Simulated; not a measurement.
# FeAgO2 (database structure): how the settings move a single-point run

Question: which choices in the input matter for FeAgO2 (database structure)?

The COD entry's cell or inner coordinates are ideal or old and differ from later refinements, so a difference from it is no clean test against experiment.

Computed with an electronic-structure code (reference: DFT PBE, plane waves, PAW, scalar-relativistic, collinear spin, unless a step's input says otherwise).

1 further run of the same task is left out (it didn't finish).

**1. The starting structure**

It takes space group P6_3/mmc (No. 194, hexagonal). Conventional cell: a = 3.018 Å, b = 3.018 Å, c = 12.311 Å, α = 90.00°, β = 90.00°, γ = 120.00°. Fe (site symmetry -3m) has 6 O at 2.02 Å as nearest neighbours. Around O (site symmetry 3m) lie 3 Fe at 2.02 Å and 1 Ag at 2.05 Å. Ag (site symmetry -6m2) is surrounded by 2 O at 2.05 Å.

Coordinates:

```
Fe O Ag
1.0
     3.01846    0.00000    0.00000
    -1.50923    2.61407    0.00000
     0.00000    0.00000   12.31124
Fe O Ag
2 4 2
Direct
  0.00000 0.00000 0.00000
  0.00000 0.00000 0.50000
  0.33330 0.66670 0.08330
  0.66660 0.33330 0.58330
  0.33330 0.66670 0.41670
  0.66670 0.33340 0.91670
  0.33330 0.66670 0.25000
  0.66660 0.33330 0.75000
```

**2. Baseline**

The input, input.yaml:

```yaml
crystal:
  lattice:
    - [3.0184638, 0.0, 0.0]
    - [-1.5092319, 2.61406514, 0.0]
    - [0.0, 0.0, 12.31124015]
  atoms:
    - { symbol: Fe, position: [0.0, 0.0, 0.0], spin: 3.4 }
    - { symbol: Fe, position: [0.0, 0.0, 0.5], spin: -3.4 }
    - { symbol: O, position: [0.3333, 0.6667, 0.0833] }
    - { symbol: O, position: [0.6666, 0.3333, 0.5833] }
    - { symbol: O, position: [0.3333, 0.6667, 0.4167] }
    - { symbol: O, position: [0.6667, 0.3334, 0.9167] }
    - { symbol: Ag, position: [0.3333, 0.6667, 0.25] }
    - { symbol: Ag, position: [0.6666, 0.3333, 0.75] }
kpoints:
  mp_grid: { grid: [7, 7, 2], shift: [0, 0, 0] }
magnetization:
  spin_polarized: true
scf:
  occupations: { method: fermi_dirac }
hamiltonian:
  pseudopotentials: { kind: paw }
  xc: pbe
basis:
  ecutwfc: 420
output:
  forces: true
  stress: true
  eigenvalues: true
```

On the command line:

```
dft run input.yaml --threads 1 --pin off --max-ram 2560MiB --backend cpu --events-out ev --progress --plain --runs-dir out
```

What it wrote, cut to the lines that bear on the results:

```text
Warning: RAYON_NUM_THREADS=1 ignored (pool sized by the plan → 1); use --threads N
[...]
Pseudopotentials: kind: paw
Pseudopotential: Fe, paw, valence charge 16, recommended cutoff 420 eV (normal), Fe.paw
Pseudopotential: O, paw, valence charge 6, recommended cutoff 420 eV (normal), O.paw
Pseudopotential: Ag, paw, valence charge 19, recommended cutoff 420 eV (normal), Ag.paw
Functional definition: PBE
[...]
Crystal: 8 atoms, lattice volume = 97.141 Å³
Basis set: ecut = 420 eV, 1865 PW (Γ), exchange–correlation on 48×48×180 points (8 copies of the dense FFT grid, shifted against one another)
Bands: 61, of which v1, the nominal top of the filled ones, is band 47 counted from 1 (46 counted from 0)
Symmetry: 1 space group operations
Space group: P1 (ITA 1), of the structure as read, at distance tolerance 4.6e-5 Å
Magnetic group: BNS 1.1 (UNI 1), of the structure as read, at distance tolerance 4.6e-5 Å
k-points: 50 of 98 (time reversal used)
[...]
Starting moments: Σ|m| = 6.8 μB on 2 of 8 sites
Starting magnetic order: compensated ferrimagnet; no operation exchanges its spin sublattices
[...]
SCF iter   1: F=—  HF=-26408.589370 eV  |F-HF|=—  |Δ(HF+E_count)|=         —  Δρ=4.23e-2 (↑4.23e-2 ↓4.23e-2)  dr2=6.87e0  dr2_m=1.83e-1  M=-0.000 μB ∫|m|=6.592 μB  β_m=0.30  ethr=3.10e-3  ⟨swp⟩=5.3  Hψ=19842  notcnv=0  defer=43
[...]
spin=Collinear: Kerker preconditioning applied to the charge; magnetization (m = ρ↑ − ρ↓) channel mixes plain (no charge-response kernel on spin).
[...]
Starting moments: Σ|m| = 6.8 μB on 2 of 8 sites; this step starts from the density that it was given
[...]
spin=Collinear: Kerker preconditioning applied to the charge; magnetization (m = ρ↑ − ρ↓) channel mixes plain (no charge-response kernel on spin).
[...]
SCF iter   3: F=—  HF=-26407.976857 eV  |F-HF|=—  |Δ(HF+E_count)|=   8.28e-1  Δρ=1.73e-2 (↑1.73e-2 ↓1.67e-2)  dr2=1.99e0  dr2_m=1.11e-1  M=-0.404 μB ∫|m|=2.307 μB  ethr=4.23e-6  ⟨swp⟩=1.0  Hψ=19514  notcnv=0
SCF converged after 16 iterations
Magnetization: 0.0000 μB (47.0000 up, 47.0000 down)
Absolute magnetization: 8.4192 μB (∫|ρ↑−ρ↓|, with the PAW one-centre terms)
Spin contamination: 4.0324 ħ² per cell (⟨S²⟩ above its minimum at these occupations)
[...]
Free energy (F): -26408.101200 eV
[...]
E sigma→0 (E₀):  -26407.996254 eV
Entropy (-TS):   -0.209893 eV (-26.237 meV/atom)
Fermi energy:    12.413061 eV
[...]
--- Forces (eV/Å), atoms counted from 1 ---
  atom   1  Fe    -0.00044993     0.00077925     0.00000008
  atom   2  Fe    -0.00089713     0.00000462    -0.00000008
  atom   3  O      0.00032592    -0.00033432    -0.12148186
  atom   4  O      0.00040919     0.00003988    -0.12130334
  atom   5  O      0.00044936    -0.00012058     0.12130350
  atom   6  O      0.00007379    -0.00054119     0.12148151
  atom   7  Ag    -0.00000282    -0.00000142     0.00019529
  atom   8  Ag     0.00009162     0.00017375    -0.00019511
[...]
--- Stress (GPa, compression-positive) ---
        3.281853       0.000376       0.000303
        0.000376       3.282375       0.000525
        0.000303       0.000525       9.273479
  P = ⅓ Tr σ = 5.2792 GPa (52.792 kbar)
--- Band table (eV; the first three rows and the last of 100) ---
[...]
```

It took 1.9 min on 1 thread of AMD EPYC 9R14 (Zen 4), shared host; peak memory 2 GiB.

**3. Changed: scf.algorithm direct_min**

input.yaml, as its differences from that of step 2:

```diff
@@ -20,2 +20,3 @@
   occupations: { method: fermi_dirac }
+  algorithm: direct_min
 hamiltonian:
```

On the command line:

```
dft run input.yaml --threads 1 --pin off --max-ram 2560MiB --backend cpu --events-out ev --progress --plain --runs-dir out
```

What it wrote, cut to the lines that bear on the results:

```text
Warning: RAYON_NUM_THREADS=1 ignored (pool sized by the plan → 1); use --threads N
[...]
[... 5 set-up lines as earlier in the session ...]
[...]
Crystal: 8 atoms, lattice volume = 97.141 Å³
Basis set: ecut = 420 eV, 1865 PW (Γ), exchange–correlation on 48×48×180 points (8 copies of the dense FFT grid, shifted against one another)
Bands: 61, of which v1, the nominal top of the filled ones, is band 47 counted from 1 (46 counted from 0)
[... 2 set-up lines as earlier in the session ...]
Magnetic group: BNS 1.1 (UNI 1), of the structure as read, at distance tolerance 4.6e-5 Å
[...]
Spin contamination: 4.0323 ħ² per cell (⟨S²⟩ above its minimum at these occupations)
[...]
Free energy (F): -26408.101201 eV
[...]
E sigma→0 (E₀):  -26407.996246 eV
Entropy (-TS):   -0.209908 eV (-26.239 meV/atom)
Fermi energy:    12.413090 eV
[...]
--- Forces (eV/Å), atoms counted from 1 ---
  atom   1  Fe    -0.00044997     0.00077923     0.00002660
  atom   2  Fe    -0.00089713     0.00000461    -0.00003387
  atom   3  O      0.00032607    -0.00033436    -0.12144430
  atom   4  O      0.00040900     0.00003981    -0.12144792
  atom   5  O      0.00044949    -0.00012052     0.12147260
  atom   6  O      0.00007370    -0.00054116     0.12141875
  atom   7  Ag    -0.00000286    -0.00000151     0.00002535
  atom   8  Ag     0.00009163     0.00017377    -0.00000838
[...]
--- Stress (GPa, compression-positive) ---
        3.281138       0.000377       0.000303
        0.000377       3.281662       0.000524
        0.000303       0.000524       9.273383
  P = ⅓ Tr σ = 5.2787 GPa (52.787 kbar)
--- Band table (eV; the first three rows and the last of 100) ---
[...]
```

Run time: 6.7 min. Hardware: 1 thread of AMD EPYC 9R14 (Zen 4), shared host; peak memory 1.8 GiB.

With the changed solver the energy agrees within 0.5 meV/atom. 

**4. Changed: dr2_threshold 1.0e-08**

input.yaml, as its differences from that of step 2:

```diff
@@ -20,2 +20,3 @@
   occupations: { method: fermi_dirac }
+  convergence: { dr2_threshold: 1.0e-08 }
 hamiltonian:
@@ -29 +30,5 @@
   eigenvalues: true
+  write_density: true
+  write_potential: true
+  elf: true
+  volumetric_format: npy
```

On the command line:

```
dft run input.yaml --threads 1 --pin off --max-ram 2560MiB --backend cpu --events-out ev --progress --plain --runs-dir out
```

What it wrote, cut to the lines that bear on the results:

```text
Warning: output.stress: scf.convergence.dr2_threshold = 1e-8 eV is looser than the 8e-10 eV advised for a printed stress (1e-10 eV for each atom of the cell: 8). What an SCF threshold leaves in a stress goes as its square root, and in the free energy as the threshold itself, and one [...]
Warning: RAYON_NUM_THREADS=1 ignored (pool sized by the plan → 1); use --threads N
[...]
[... 5 set-up lines as earlier in the session ...]
[...]
Crystal: 8 atoms, lattice volume = 97.141 Å³
Basis set: ecut = 420 eV, 1865 PW (Γ), exchange–correlation on 48×48×180 points (8 copies of the dense FFT grid, shifted against one another)
Bands: 61, of which v1, the nominal top of the filled ones, is band 47 counted from 1 (46 counted from 0)
[... 1 set-up line as earlier in the session ...]
[...]
SCF converged after 18 iterations
Magnetization: 0.0000 μB (47.0000 up, 47.0000 down)
Absolute magnetization: 8.4192 μB (∫|ρ↑−ρ↓|, with the PAW one-centre terms)
Spin contamination: 4.0324 ħ² per cell (⟨S²⟩ above its minimum at these occupations)
[...]
Free energy (F): -26408.101201 eV
[...]
E sigma→0 (E₀):  -26407.996254 eV
Entropy (-TS):   -0.209892 eV (-26.237 meV/atom)
Fermi energy:    12.413063 eV
[...]
--- Forces (eV/Å), atoms counted from 1 ---
  atom   1  Fe    -0.00044993     0.00077925     0.00000008
  atom   2  Fe    -0.00089714     0.00000462    -0.00000008
  atom   3  O      0.00032598    -0.00033431    -0.12142376
  atom   4  O      0.00040916     0.00003988    -0.12135393
  atom   5  O      0.00044940    -0.00012057     0.12135408
  atom   6  O      0.00007373    -0.00054119     0.12142342
  atom   7  Ag    -0.00000281    -0.00000142     0.00007760
  atom   8  Ag     0.00009161     0.00017375    -0.00007741
[...]
--- Stress (GPa, compression-positive) ---
        3.281981       0.000376       0.000303
        0.000376       3.282504       0.000525
        0.000303       0.000525       9.273700
  P = ⅓ Tr σ = 5.2794 GPa (52.794 kbar)
--- Band table (eV; the first three rows and the last of 100) ---
[...]
```

Wall time 2.2 min (1 thread of AMD EPYC 9R14 (Zen 4), shared host); peak memory 1.9 GiB.

Same state: the changed convergence setting leaves the energy within 0.5 meV/atom.

(Continued in part 2 of 2.)
